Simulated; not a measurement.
Crystal: EuCo2P2.

```xyz
5
Lattice="-1.8908 1.8908 5.4350 1.8908 -1.8908 5.4350 1.8908 1.8908 -5.4350" Properties=species:S:1:pos:R:3 pbc="T T T"
Eu    0.0000    0.0000    0.0000
Co    1.8908    0.0000    2.7175
Co    0.0000    1.8908    2.7175
P     0.0000    0.0000    3.8273
P     0.0000    0.0000    7.0426
```

The cell is a database's computed one.

* Program: an electronic-structure code
* Task: relaxation of cell and atoms
* Functional: RPBE
* Dispersion: D4
* Potentials or basis: built-in PAW
* Cutoff: 420 eV (not typed: the program's choice for these potentials)
* k mesh: 10 × 10 × 10
* Occupations: fermi-dirac, width 0.05 eV
* Spin: collinear spin, ferromagnetic start
* Starting moments: [7.0, 2.0, 2.0, 0.0, 0.0] μB

At the start: volume 15.54 Å³/atom.

Q: How do energy, volume and symmetry change on relaxing?

A: It ends after 8 steps and the volume is 13.98 Å³/atom (-10.0 %); space group I4/mmm (No. 139, to 0.05 Å); moment 7.93 μB per cell.

Step by step:
```
step  energy change (eV)  largest force (eV/Å)  volume (Å³)
   1              0.0000                0.6364        77.72
   2             -0.1078                0.1551        72.37
   3             -0.1126                0.0950        72.31
   4             -0.1600                0.0329        71.04
   5             -0.1715                0.0338        70.26
   6             -0.1734                0.0468        69.93
   7             -0.1736                0.0002        69.91
   8             -0.1703                0.0001        69.91
```

Final structure:
```xyz
5
Lattice="-1.9093 1.9093 4.7945 1.9093 -1.9093 4.7945 1.9093 1.9093 -4.7945" Properties=species:S:1:pos:R:3 pbc="T T T"
Eu    0.0000    0.0000    0.0000
Co    1.9093    0.0000    2.3973
Co    0.0000    1.9093    2.3973
P     0.0000    0.0000    3.5428
P     0.0000    0.0000    6.0463
```

Caveat: the plane-wave basis is chosen anew once the cell has moved, so the energies of steps on either side of that aren't comparable; without U or exact exchange the f levels are misplaced, which can close gaps and shift moments and volumes; the PAW data sets come from PBE, with cores solved anew for the run's functional, which leaves a small shift of forces and pressure.

Cost: the RPBE+D4 cell relaxation behind this (5 atoms in its input) took 2.2 min (wall time) on 2 threads of Intel Xeon 6975P-C (Granite Rapids), with a peak memory of 1 GiB. Launch command: `dft run input.yaml --threads 2 --pin off --max-ram 5632MiB --backend cpu --events-out ev --progress --plain --runs-dir out`. The host was shared, so the time is rough. The program was a development build.
